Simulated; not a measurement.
SnSeS: the effect of functional

SnSeS:

```
CELL_PARAMETERS angstrom
3.70938 0.00000 0.00000
-1.85469 3.21242 0.00000
0.00000 0.00000 6.27801
ATOMIC_POSITIONS crystal
Sn 0.33333 0.66667 0.00765
Se 0.00000 0.00000 0.75771
S 0.66667 0.33333 0.23464
```

The cell comes from a database or a generator and needn't be the stable form of this composition.

The cell isn't the ideal one: volume scaled by 0.96.

Alike in all runs:

| Quantity | Value |
| --- | --- |
| Program | unnamed code |
| Task | single point |
| Potentials or basis | all-electron LAPW, scalar-relativistic |
| Cutoff | 245 eV (chosen from the basis error) |
| Basis error allowed | 0.002 eV/atom |
| k mesh | 8 × 8 × 4 |
| Occupations | fermi-dirac, width 0.05 eV |
| Spin | no spin polarisation |

```tsv
functional	gap on the mesh (eV)	pressure (GPa)	largest force (eV/Å)
LDA	0.92	0.5	0.32
PBEsol	1.00	2.2	0.46
r2SCAN	?	?	?
```

What does the run with functional r2SCAN give?

gap on the mesh 1.38 eV; pressure 3.1 GPa; largest force 0.41 eV/Å.

Caveats: spin-orbit coupling is left out, which moves the levels of the heavy elements; this functional lacks dispersion, which binds the layers, so the pressure and a relaxed spacing across them are unreliable (some runs).

A k mesh can miss the band edges.

Runs at the PBE level aren't shown here.

Wall times with 3 atoms in the input: LDA single point, 18 s; PBEsol single point, 19 s; r2SCAN single point, 24 s. They ran on 2 threads of Arm Neoverse V2. Launch command: `dft run input.yaml --threads 2 --pin off --max-ram 6144MiB --backend cpu --events-out ev --progress --plain --runs-dir out`. The times give a sense of scale, and aren't a controlled comparison. The hosts were shared, and the program was a development build.
